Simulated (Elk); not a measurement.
# BAs (F-43m) in Elk: further runs

One crystal, BAs, is run at these levels: LDA; tasks: equation of state.

Program: Elk 11.2.3 (patched build). These are calculated values, not measurements. Logs are shortened: lines on timing, memory, paths and dates and some standing lists are left out, and cuts for length are marked.

**What was measured.**

“Basic Physical Properties of Cubic Boron Arsenide”, 2019, arxiv:1911.11281 quotes, for a bulk crystal of BAs: bulk modulus 148 GPa.

The results are compared with them further down.

## (1) The structure

It takes space group F-43m (No. 216, cubic). The conventional cell has a = 4.777 Å, b = 4.777 Å, c = 4.777 Å, α = 90.00°, β = 90.00°, γ = 90.00°. As (site symmetry -43m) is surrounded by 4 B at 2.07 Å. B (site symmetry -43m) has 4 As at 2.07 Å as nearest neighbours.

## (2) Equation of state, LDA, 12.81 Å³/atom (volume scaled by 0.94)

File elk.in:

```
tasks
  0

xctype
  3

rgkmax
  10.0

gmaxvr
  20.0

lmaxapw
  10

lmaxo
  8

nrmtscf
  1.5

nxlo
  2

lorbcnd
  .true.

nempty
  8

epspot
  1e-06

epsengy
  1e-05

maxscl
  120

stype
  3

swidth
  0.001837466

tforce
  .true.

sppath
  './'

avec
  0.00000000000 4.42147048757 4.42147048757
  4.42147048757 0.00000000000 4.42147048757
  4.42147048757 4.42147048757 0.00000000000

atoms
  2
  'As.in'
  1
  0.7500000000 0.7500000000 0.7500000000   0.000 0.000 0.000
  'B.in'
  1
  0.0000000000 0.0000000000 0.0000000000   0.000 0.000 0.000

ngridk
  10 10 10
```

File As.in:

```
 'As'                                       : spsymb
 'arsenic'                                  : spname
  -33.0000                                  : spzn
   136573.7220                              : spmass
  0.348155E-06    2.0800    44.7786    500    : rminsp, rmt, rmaxsp, nrmt
  12                                        : nstsp
   1   0   1   2.00000  T                   : nsp, lsp, ksp, occsp, spcore
   2   0   1   2.00000  T
   2   1   1   2.00000  T
   2   1   2   4.00000  T
   3   0   1   2.00000  T
   3   1   1   2.00000  T
   3   1   2   4.00000  T
   3   2   2   4.00000  F
   3   2   3   6.00000  F
   4   0   1   2.00000  F
   4   1   1   1.00000  F
   4   1   2   2.00000  F
   1                                        : apword
    0.1500   0  F                           : apwe0, apwdm, apwve
   0                                        : nlx
   5                                        : nlorb
   0   2                                    : lorbl, lorbord
    0.1500   0  F                           : lorbe0, lorbdm, lorbve
    0.1500   1  F
   1   2                                    : lorbl, lorbord
    0.1500   0  F                           : lorbe0, lorbdm, lorbve
    0.1500   1  F
   2   2                                    : lorbl, lorbord
    0.1500   0  F                           : lorbe0, lorbdm, lorbve
    0.1500   1  F
   2   2                                    : lorbl, lorbord
    0.1500   0  F                           : lorbe0, lorbdm, lorbve
   -1.4917   0  T
   0   2                                    : lorbl, lorbord
    0.1500   0  F                           : lorbe0, lorbdm, lorbve
   -0.5401   0  T
```

File B.in:

```
 'B'                                        : spsymb
 'boron'                                    : spname
  -5.00000                                  : spzn
   19707.24742                              : spmass
  0.894427E-06    1.5600    45.4840    300    : rminsp, rmt, rmaxsp, nrmt
   3                                        : nstsp
   1   0   1   2.00000  T                   : nsp, lsp, ksp, occsp, spcore
   2   0   1   2.00000  F
   2   1   1   1.00000  F
   1                                        : apword
    0.1500   0  F                           : apwe0, apwdm, apwve
   0                                        : nlx
   2                                        : nlorb
   0   2                                    : lorbl, lorbord
    0.1500   0  F                           : lorbe0, lorbdm, lorbve
    0.1500   1  F
   1   2                                    : lorbl, lorbord
    0.1500   0  F                           : lorbe0, lorbdm, lorbve
    0.1500   1  F
```

Potentials or basis: APW+lo converged.

Started as:

```console
$ OMP_NUM_THREADS=2 elk
```

INFO.OUT:

```text
┌─────────────────────────┐
│ Elk code version 11.2.3 │
└─────────────────────────┘

All units are atomic (Hartree, Bohr, etc.)

┌─────────────────────────────────────────────────┐
│ Ground-state run starting from atomic densities │
└─────────────────────────────────────────────────┘

Lattice vectors :
   0.000000000       4.421470488       4.421470488
   4.421470488       0.000000000       4.421470488
   4.421470488       4.421470488       0.000000000

Reciprocal lattice vectors :
 -0.7105311824      0.7105311824      0.7105311824
  0.7105311824     -0.7105311824      0.7105311824
  0.7105311824      0.7105311824     -0.7105311824

Unit cell volume      :    172.8742016
Brillouin zone volume :    1.434859633

Muffin-tin inner radius fraction :   0.1000000000E-01

Nuclei treated as point charges

Species : 1 (As)
 parameters loaded from : As.in
 name : arsenic
 nuclear charge    :   -33.00000000
 electronic charge :    33.00000000
 atomic mass :    136573.7220
 muffin-tin radius :    2.080000000
 number of radial points in muffin-tin :    749
 inner part over the whole radius :   0.9825627383E-02
 number on inner part of muffin-tin    :    533
 approximate nuclear radius :   0.7712558785E-04
 number of mesh points to nuclear radius :    272
 atomic positions (lattice), magnetic fields (Cartesian) :
  1 :   0.00000000  0.00000000  0.00000000    0.00000000  0.00000000  0.00000000

Species : 2 (B)
 parameters loaded from : B.in
 name : boron
 nuclear charge    :   -5.000000000
 electronic charge :    5.000000000
 atomic mass :    19707.24742
 muffin-tin radius :    1.560000000
 number of radial points in muffin-tin :    449
 inner part over the whole radius :   0.9873652221E-02
 number on inner part of muffin-tin    :    309
 approximate nuclear radius :   0.4534157419E-04
 number of mesh points to nuclear radius :    132
 atomic positions (lattice), magnetic fields (Cartesian) :
  1 :   0.25000000  0.25000000  0.25000000    0.00000000  0.00000000  0.00000000

Total number of atoms per unit cell :    2
Total muffin-tin volume :    53.59694459
 ratio of muffin-tin to unit cell volume :   0.3100343725

Spin treatment :
 spin-unpolarised

Number of Bravais lattice symmetries :   48
Number of crystal symmetries         :   24
Crystal has no inversion symmetry
Complex Hermitian eigensolver will be used

k-point grid :     10    10    10
k-point offset :    0.000000000       0.000000000       0.000000000
k-point set is reduced with full crystal symmetry group
Total number of k-points :       73

Muffin-tin radius times maximum |G+k| :    10.00000000
 using average radius
Maximum |G+k| for APW functions       :    5.494505495
Maximum (1/2)|G+k|²                   :    15.09479531
Maximum |G| for potential and density :    20.00000000
Constant for pseudocharge density :   10
 order of it for each species :   17  17
 order of it for pair densities of each species (exact exchange by exxq0 0: 19) :   17  15
Radial integration step length :    1

G-vector grid sizes :     40    40    40
Number of G-vectors :    23409

Maximum angular momentum used for
 APW functions            :   10
 outer part of muffin-tin :    8
 inner part of muffin-tin :    2

Total nuclear charge    :   -38.00000000
Total core charge       :    20.00000000
Total valence charge    :    18.00000000
Total excess charge     :    0.000000000
Total electronic charge :    38.00000000

Effective Wigner radius, rₛ :    1.027904247

Number of empty states         :     16
Total number of valence states :     26
Total number of core states    :     20

Conduction state local-orbitals added automatically
Third-order local-orbitals added for an l without core states : F
Total number of local-orbitals :    209

Exchange-correlation functional :      3     0     0
 Perdew-Wang/Ceperley-Alder, Phys. Rev. B 45, 13244 (1992)
 gradient requirement :    0
 local density approximation (LDA)

Smearing type :    3
[... 16 lines left out ...]

Energies :
 Fermi                       :     0.22200641209743
 sum of occupied eigenvalues :     -1314.8458895781
 electron kinetic            :      2331.1720740959
 core electron kinetic       :      2146.7755593434
 Coulomb                     :     -4529.5676945505
 Coulomb potential           :     -3532.7974515747
 nuclear-nuclear             :     -303.75500841448
 electron-nuclear            :     -4924.0563606990
 Madelung                    :     -2763.1689687632
 xc potential                :     -113.22051209935
 exchange                    :     -81.367527833931
 correlation                 :     -3.3015347085157
 electron entropic           :    -0.50362424694730E-11
 total energy                :     -2283.0646829971

Density of states at Fermi energy :   0.7710296574E-07
 (states/Hartree/unit cell)

Estimated indirect band gap :   0.6976277796E-01
 from k-point 1 to k-point 35
Estimated direct band gap   :   0.1522639846
 at k-point 1

Charges :
 core                        :    20.00000000
 valence                     :    18.00000000
 interstitial                :    3.649466665
 muffin-tins (core leakage)
  species : 1 (As)
   atom 1                    :    30.61705254     (  0.1075048143E-02)
  species : 2 (B)
   atom 1                    :    3.733480796     (  0.3876427873E-03)
 total in muffin-tins        :    34.35053334
 total calculated charge     :    37.99859365
 total charge                :    38.00000000
 error                       :   0.1406349665E-02

┌─────────────────┐
│ Loop number : 2 │
└─────────────────┘

Energies :
 Fermi                       :     0.22344944312845
 sum of occupied eigenvalues :     -1314.8326618635
 electron kinetic            :      2331.0695544208
 core electron kinetic       :      2146.7027456920
 Coulomb                     :     -4529.6017517134
 Coulomb potential           :     -3532.7742825724
 nuclear-nuclear             :     -303.75500841448
 electron-nuclear            :     -4924.1480048809
 Madelung                    :     -2763.2146104272
 xc potential                :     -113.12793371188
 exchange                    :     -81.368687412850
 correlation                 :     -3.3015299550384
 electron entropic           :    -0.54516084846873E-11
 total energy                :     -2283.2024146605

Density of states at Fermi energy :   0.8356660763E-07
 (states/Hartree/unit cell)

Estimated indirect band gap :   0.6921246079E-01
 from k-point 1 to k-point 35
Estimated direct band gap   :   0.1516205527
 at k-point 1

Charges :
 core                        :    20.00000000
 valence                     :    18.00000000
 interstitial                :    3.650575947
 muffin-tins (core leakage)
  species : 1 (As)
   atom 1                    :    30.62174063     (  0.1074232239E-02)
  species : 2 (B)
   atom 1                    :    3.727683424     (  0.3878883904E-03)
 total in muffin-tins        :    34.34942405
 total calculated charge     :    37.99859385
 total charge                :    38.00000000
 error                       :   0.1406151896E-02

RMS change in Kohn-Sham potential (target) :   0.1169166749     (  0.1000000000E-05)
Absolute change in total energy (target)   :   0.1377316635     (  0.1000000000E-04)

[... 12 loops left out; their totals and residuals stand in TOTENERGY.OUT and RMSDVS.OUT ...]

┌──────────────────┐
│ Loop number : 15 │
└──────────────────┘

Energies :
 Fermi                       :     0.33808118582333
 sum of occupied eigenvalues :     -1311.5767464691
 electron kinetic            :      2332.5223086208
 core electron kinetic       :      2146.9565602738
 Coulomb                     :     -4530.5332162566
 Coulomb potential           :     -3531.9531957304
 nuclear-nuclear             :     -303.75500841448
 electron-nuclear            :     -4926.9321024648
 Madelung                    :     -2764.5566183914
 xc potential                :     -112.14585935948
 exchange                    :     -81.387893793813
 correlation                 :     -3.3004211074233
 electron entropic           :    -0.79632011944865E-08
 total energy                :     -2282.6992225451

Density of states at Fermi energy :   0.1988416539E-03
 (states/Hartree/unit cell)

Estimated indirect band gap :   0.3955497919E-01
 from k-point 1 to k-point 35
Estimated direct band gap   :   0.1226332000
 at k-point 1

Charges :
 core                        :    20.00000000
 valence                     :    18.00000000
 interstitial                :    3.737932877
 muffin-tins (core leakage)
  species : 1 (As)
   atom 1                    :    30.80060517     (  0.1039746411E-02)
  species : 2 (B)
   atom 1                    :    3.461461948     (  0.3897086513E-03)
 total in muffin-tins        :    34.26206712
 total calculated charge     :    37.99860690
 total charge                :    38.00000000
 error                       :   0.1393103200E-02

RMS change in Kohn-Sham potential (target) :   0.1155554085E-07 (  0.1000000000E-05)
Absolute change in total energy (target)   :   0.5011435860E-05 (  0.1000000000E-04)

Convergence targets achieved

┌──────────────────┐
│ Loop number : 16 │
└──────────────────┘

Energies :
 Fermi                       :     0.33808119449875
 sum of occupied eigenvalues :     -1311.5767463668
 electron kinetic            :      2332.5223086166
 core electron kinetic       :      2146.9565602404
 Coulomb                     :     -4530.5332163787
 Coulomb potential           :     -3531.9531958330
 nuclear-nuclear             :     -303.75500841448
 electron-nuclear            :     -4926.9321026219
 Madelung                    :     -2764.5566184622
 xc potential                :     -112.14585915038
 exchange                    :     -81.387893797982
 correlation                 :     -3.3004211074511
 electron entropic           :    -0.79632070258782E-08
 total energy                :     -2282.6992226755

Density of states at Fermi energy :   0.1988418133E-03
 (states/Hartree/unit cell)

Estimated indirect band gap :   0.3955497622E-01
 from k-point 1 to k-point 35
Estimated direct band gap   :   0.1226331971
 at k-point 1

Charges :
 core                        :    20.00000000
 valence                     :    18.00000000
 interstitial                :    3.737932875
 muffin-tins (core leakage)
  species : 1 (As)
   atom 1                    :    30.80060517     (  0.1039746405E-02)
  species : 2 (B)
   atom 1                    :    3.461461958     (  0.3897086462E-03)
 total in muffin-tins        :    34.26206713
 total calculated charge     :    37.99860690
 total charge                :    38.00000000
 error                       :   0.1393103190E-02

┌──────────────────────────────┐
│ Self-consistent loop stopped │
└──────────────────────────────┘

Warning : core states of species 1 leak from the muffin-tin :   0.1039746405E-02

Warning : core states of species 2 leak from the muffin-tin :   0.3897086462E-03

Wrote STATE.OUT

Forces :
 species :    1 (As)
  atom :    1
   Hellmann-Feynman          :     0.00000000    0.00000000    0.00000000
   IBS                       :    -0.00000000   -0.00000000    0.00000000
   total force               :    -0.00000000   -0.00000000    0.00000000
   total magnitude           :     0.00000000
 species :    2 (B)
  atom :    1
   Hellmann-Feynman          :    -0.00000000   -0.00000000    0.00000000
   IBS                       :     0.00000000    0.00000000   -0.00000000
   total force               :     0.00000000    0.00000000   -0.00000000
   total magnitude           :     0.00000000
```

It took 4 min on 2 threads of Arm Neoverse V1, shared host; peak memory 0.19 GiB.

What came out:

```yaml
Free_energy: -62115.4102 eV
Band_gap_on_the_k_mesh: 1.08 eV, indirect (least direct gap 3.34 eV)
```

Caveat: some core charge leaks from the spheres.

## (3) Equation of state, LDA, 13.08 Å³/atom (volume scaled by 0.96)

Edit elk.in of step 2 so:

```diff
@@ -52,5 +52,5 @@
 avec
-  0.00000000000 4.42147048757 4.42147048757
-  4.42147048757 0.00000000000 4.42147048757
-  4.42147048757 4.42147048757 0.00000000000
+  0.00000000000 4.45260862950 4.45260862950
+  4.45260862950 0.00000000000 4.45260862950
+  4.45260862950 4.45260862950 0.00000000000
```

As.in is that of step 2.

B.in is that of step 2.

Potentials or basis: APW+lo converged.

Started as:

```console
$ OMP_NUM_THREADS=2 elk
```

Wall time 4.2 min (2 threads of Arm Neoverse V1, shared host); peak memory 0.19 GiB.

It converged, with:

```
Free energy            : -62115.4225 eV
Band gap on the k mesh : 1.10 eV, indirect (least direct gap 3.31 eV)
```

Caveat: some core charge leaks from the spheres.

## (4) Equation of state, LDA, 13.35 Å³/atom (volume scaled by 0.98)

Edit elk.in of step 3 so:

```diff
@@ -52,5 +52,5 @@
 avec
-  0.00000000000 4.45260862950 4.45260862950
-  4.45260862950 0.00000000000 4.45260862950
-  4.45260862950 4.45260862950 0.00000000000
+  0.00000000000 4.48331724556 4.48331724556
+  4.48331724556 0.00000000000 4.48331724556
+  4.48331724556 4.48331724556 0.00000000000
```

As.in is that of step 3.

B.in is that of step 3.

Started as:

```console
$ OMP_NUM_THREADS=2 elk
```

It took 4.3 min on 2 threads of Arm Neoverse V1, shared host; peak memory 0.2 GiB.

Results (log left out):

| Item | Value |
| --- | --- |
| Free energy | -62115.4238 eV |
| Band gap on the k mesh | 1.11 eV, indirect (least direct gap 3.28 eV) |

Caveat: some core charge leaks from the spheres.

## (5) Equation of state, LDA, 13.63 Å³/atom

Edit elk.in of step 4 so:

```diff
@@ -52,5 +52,5 @@
 avec
-  0.00000000000 4.48331724556 4.48331724556
-  4.48331724556 0.00000000000 4.48331724556
-  4.48331724556 4.48331724556 0.00000000000
+  0.00000000000 4.51361084867 4.51361084867
+  4.51361084867 0.00000000000 4.51361084867
+  4.51361084867 4.51361084867 0.00000000000
```

As.in is that of step 4.

B.in is that of step 4.

Started as:

```console
$ OMP_NUM_THREADS=2 elk
```

Run time: 4.6 min. Hardware: 2 threads of Arm Neoverse V1, shared host; peak memory 0.2 GiB.

Results (log left out):

- Free energy: -62115.4152 eV
- Band gap on the k mesh: 1.13 eV, indirect (least direct gap 3.25 eV)

Caveat: some core charge leaks from the spheres.

## (6) Equation of state, LDA, 13.90 Å³/atom (volume scaled by 1.02)

Edit elk.in of step 5 so:

```diff
@@ -52,5 +52,5 @@
 avec
-  0.00000000000 4.51361084867 4.51361084867
-  4.51361084867 0.00000000000 4.51361084867
-  4.51361084867 4.51361084867 0.00000000000
+  0.00000000000 4.54350318242 4.54350318242
+  4.54350318242 0.00000000000 4.54350318242
+  4.54350318242 4.54350318242 0.00000000000
```

As.in is that of step 5.

B.in is that of step 5.

Potentials or basis: APW+lo converged.

Started as:

```console
$ OMP_NUM_THREADS=2 elk
```

Run time: 5 min. Hardware: 2 threads of Arm Neoverse V1, shared host; peak memory 0.2 GiB.

The run converged. Its results:

| Property | Result |
| --- | --- |
| Free energy | -62115.3977 eV |
| Band gap on the k mesh | 1.15 eV, indirect (least direct gap 3.23 eV) |

Caveat: some core charge leaks from the spheres.

## (7) Equation of state, LDA, 14.17 Å³/atom (volume scaled by 1.04)

Edit elk.in of step 6 so:

```diff
@@ -52,5 +52,5 @@
 avec
-  0.00000000000 4.54350318242 4.54350318242
-  4.54350318242 0.00000000000 4.54350318242
-  4.54350318242 4.54350318242 0.00000000000
+  0.00000000000 4.57300727647 4.57300727647
+  4.57300727647 0.00000000000 4.57300727647
+  4.57300727647 4.57300727647 0.00000000000
```

As.in is that of step 6.

B.in is that of step 6.

Started as:

```console
$ OMP_NUM_THREADS=2 elk
```

It took 5.2 min on 2 threads of Arm Neoverse V1, shared host; peak memory 0.2 GiB.

Results (log left out):

```
Free energy            : -62115.3722 eV
Band gap on the k mesh : 1.16 eV, indirect (least direct gap 3.21 eV)
```

Caveat: some core charge leaks from the spheres.

## (8) Equation of state, LDA, 14.44 Å³/atom (volume scaled by 1.06)

Edit elk.in of step 7 so:

```diff
@@ -52,5 +52,5 @@
 avec
-  0.00000000000 4.57300727647 4.57300727647
-  4.57300727647 0.00000000000 4.57300727647
-  4.57300727647 4.57300727647 0.00000000000
+  0.00000000000 4.60213549681 4.60213549681
+  4.60213549681 0.00000000000 4.60213549681
+  4.60213549681 4.60213549681 0.00000000000
```

As.in is that of step 7.

B.in is that of step 7.

Started as:

```console
$ OMP_NUM_THREADS=2 elk
```

Run time: 5.4 min. Hardware: 2 threads of Arm Neoverse V1, shared host; peak memory 0.2 GiB.

Results (log left out):

| Quantity | Value |
| --- | --- |
| Free energy | -62115.3394 eV |
| Band gap on the k mesh | 1.18 eV, indirect (least direct gap 3.18 eV) |

Caveat: some core charge leaks from the spheres.

## (9) Equation of state, LDA

Potentials or basis: APW+lo converged.

This step only gathers the single runs of the series.

Results:

* Equilibrium volume: 13.25 Å³/atom
* Bulk modulus: 147 GPa
* Pressure derivative of the bulk modulus: 4.1

Energy against volume, from the lowest point:
| volume (Å³/atom) | energy (meV/atom) |
| --- | --- |
| 12.809 | 6.80 |
| 13.081 | 0.65 |
| 13.354 | 0.00 |
| 13.626 | 4.30 |
| 13.899 | 13.06 |
| 14.171 | 25.83 |
| 14.444 | 42.22 |

## (10) Against experiment

Step 9. A measured bulk modulus of BAs is 148 GPa (quoted in “Basic Physical Properties of Cubic Boron Arsenide”, 2019, arxiv:1911.11281); the calculated 147 GPa misses it by -0.6 %. The fit is for a static lattice scaled at fixed shape and fixed fractional positions.
